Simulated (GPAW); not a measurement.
Set up this calculation in GPAW 26.7.0, as an ASE script.

```yaml
Task: band structure
Functional: PBEsol
Potentials_or_basis: PAW data sets generated in the run's folder for this functional
Cutoff: 600 eV
Basis: pw
k_mesh: 6 × 6 × 6
Occupations: fermi-dirac, width 0.05 eV
Spin: spin-orbit coupling, no magnetisation
Maxiter: 150
Band_path: GXMGRX,MR
Band_points: 80
spin_axis_theta_degrees: 0
spin_axis_phi_degrees: 0
Soc_after_scf: second variation
```

The structure of TlBr lies in POSCAR:

```
TlBr
1.0
    3.9800000000      0.0000000000      0.0000000000
    0.0000000000      3.9800000000      0.0000000000
    0.0000000000      0.0000000000      3.9800000000
Tl Br
1 1
Direct
    0.0000000000      0.0000000000      0.0000000000
    0.5000000000      0.5000000000      0.5000000000
```

These files were run (other wordings do the same):

run.py

```python
import numpy as np
from ase.dft.bandgap import bandgap
from ase.io import read, write
from ase.units import GPa
from gpaw import GPAW, PW, setup_paths
from gpaw.spinorbit import soc_eigenstates

setup_paths.insert(0, '.')

atoms = read('POSCAR')

calc = GPAW(mode=PW(600),
            xc='PBEsol',
            kpts={'size': (6, 6, 6), 'gamma': True},
            occupations={'name': 'fermi-dirac', 'width': 0.05},
            nbands=19,
            convergence={'density': 1e-05, 'energy': 1e-05},
            maxiter=150,
            txt='gpaw.txt')
atoms.calc = calc
energy = atoms.get_potential_energy()
forces = atoms.get_forces()
stress = atoms.get_stress()
calc.write('gs.gpw')
write('result.traj', atoms)
print(f'Energy: {energy:.6f} eV')
print('Forces (eV/A):')
print(forces.round(4))
print('Stress (GPa):', (stress / GPa).round(3))
print('Fermi level:', round(calc.get_fermi_level(), 4), 'eV')
print(f'Gap: {bandgap(calc)[0]:.4f} eV, direct: {bandgap(calc, direct=True)[0]:.4f} eV')

path = atoms.cell.bandpath('GXMGRX,MR', npoints=80, eps=1e-4)
bs_calc = calc.fixed_density(kpts=path, symmetry='off', nbands=32,
                             convergence={'bands': 'CBM+6.0', 'eigenstates': 1e-6}, txt='bands.txt')
bs = bs_calc.band_structure()
bs.write('bs.json')
print(f'Gap on the path: {bandgap(bs_calc)[0]:.4f} eV')

soc = soc_eigenstates(bs_calc, theta=0, phi=0)
np.savetxt('soc_bands.dat', soc.eigenvalues(), fmt='%.4f')
mesh = soc_eigenstates('gs.gpw', theta=0, phi=0)
np.savetxt('soc_mesh.dat', mesh.eigenvalues(), fmt='%.4f')
print('Fermi level with spin-orbit coupling:', round(mesh.fermi_level, 4), 'eV')
```

Potentials or basis: PAW data sets generated in the run's folder for this functional, pw.

Run with:

```bash
$ gpaw-setup -f PBEsol Br Tl
$ OMP_NUM_THREADS=1 python run.py
```

Results of the run:

```json
{"Pressure": "-1.2 GPa", "Band gap on the k mesh": "0.95 eV, indirect (least direct gap 1.47 eV)", "Band gap along the path": "0.89 eV, indirect (least direct gap 1.42 eV)"}
```

Caveat: spin-orbit coupling was added after a scalar SCF, so levels and gaps hold it while energy, forces, pressure and moments don't; this program's spin-orbit splittings come out too wide for heavy elements.

Run time: 44 s on 1 thread of Intel(R) Xeon(R) CPU @ 2.60GHz (Ice Lake), with other jobs on the host, peak memory 0.33 GiB.
